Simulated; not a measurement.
# Scaling over threads: PBE molecular dynamics, RbLaS2 (R-3m)

All times were clocked for whole runs of the program, start-up included, one run at a time with no other job on the machine: an Intel Xeon 6975P-C node (Granite Rapids, 96 cores, 192 hardware threads, 360 GiB). Times and memory are rounded to two significant figures, and ratios are formed from the unrounded values. A row is a single run, so small differences between rows aren't established. System services beside the runs took up to 2 cores (rounded up). Precision is the program's default, which can work at lower precision in parts of a run.

Commands are shown without the flags for output files and display.

| Quantity | Value |
| --- | --- |
| atoms | 4 |
| valence electrons | 32 |
| cell volume | 123.4 Å³ |
| cutoff (chosen by the program) | 420 eV |
| k mesh | 5×5×5 |
| k points solved | 63 |
| symmetry operations used (translations within a supercell counted) | 1 |
| plane waves at Γ | 2407 |
| dense FFT grid | 30×30×54 |
| bands at the start | 20 |
| spin | none |
| first density | atoms corrected by the program's trained network |

Input used:

```yaml
crystal:
  lattice:
    - [2.156748, 1.245199, 7.659047]
    - [-2.156748, 1.245199, 7.659047]
    - [0.000000, -2.490398, 7.659047]
  atoms:
    - { symbol: Rb, position: [0.000000, 0.000000, 0.000000] }
    - { symbol: La, position: [0.500000, 0.500000, 0.500000] }
    - { symbol: S, position: [0.766965, 0.766965, 0.766965] }
    - { symbol: S, position: [0.233035, 0.233035, 0.233035] }
kpoints:
  mp_grid: { grid: [5, 5, 5] }
hamiltonian:
  xc: pbe
scf:
  occupations: { method: gaussian, width: 0.05 }
md: { ensemble: nvt_langevin, temperature: 500, timestep: 1.0, n_steps: 30, initial_velocities: maxwell_boltzmann, seed: 1 }
```

Commands:

```bash
dft run input.yaml --threads 2 --backend cpu
dft run input.yaml --threads 4 --backend cpu
dft run input.yaml --threads 8 --backend cpu
dft run input.yaml --threads 16 --backend cpu
dft run input.yaml --threads 32 --backend cpu
dft run input.yaml --threads 64 --backend cpu
dft run input.yaml --threads 96 --backend cpu
```

```
threads  wall time  speed-up  efficiency  SCF clock  outside it  CPU time  SCF iterations  peak memory (GiB)  workers pinned  steps logged                                remarks
      2       71 s       1.0       100 %       71 s      0.40 s   2.3 min             127               0.67              no            31   closing search 14 s; workers unbound
      4       36 s       2.0        98 %       36 s      0.29 s   2.3 min             127               0.70              no            31  closing search 6.7 s; workers unbound
     16       11 s       6.3        79 %       11 s      0.26 s   2.6 min             127               0.92              no            31  closing search 1.7 s; workers unbound
     32      7.5 s       9.5        59 %      7.2 s      0.33 s   3.2 min             127                1.2              no            31                        workers unbound
     64      7.9 s       9.0        28 %      7.5 s      0.39 s   6.3 min             127                1.6              no            31                        workers unbound
     96      6.1 s        12        24 %      5.6 s      0.54 s   6.4 min             127                1.9             yes            31
```

The SCF clock is the program's own. It runs from the start of the first SCF loop to the final result and holds forces, stress, later SCFs and response steps. Outside it lie start-up, exit and the set-up ahead of the first loop, which depends on the cell and the method.

SCF iterations are those that the program logged, summed over all steps and exchange cycles of a run; an SCF made in search of a lower state can go uncounted. Steps are those that the program logged, the start of a trajectory included. For molecular dynamics the program switches the space group off, so only time reversal reduces the mesh.

«closing search a s»: at the SCF's close the program searches for levels that the SCF missed, which took a s of the SCF clock (told where that is 15 % of it or more). «workers unbound»: the program didn't bind its workers to cores in this run.

Speed-up and efficiency count from the run on 2 threads. What limits the scaling wasn't traced.

The workers were bound to cores in some of these runs and not in others, so the runs aren't quite one series.

Question: What is the wall time on 8 threads?

Answer: It took 20 s, a speed-up of 3.6 and an efficiency of 91 %, with 2.4 min of CPU time. Remarks: closing search 3.4 s; workers unbound.
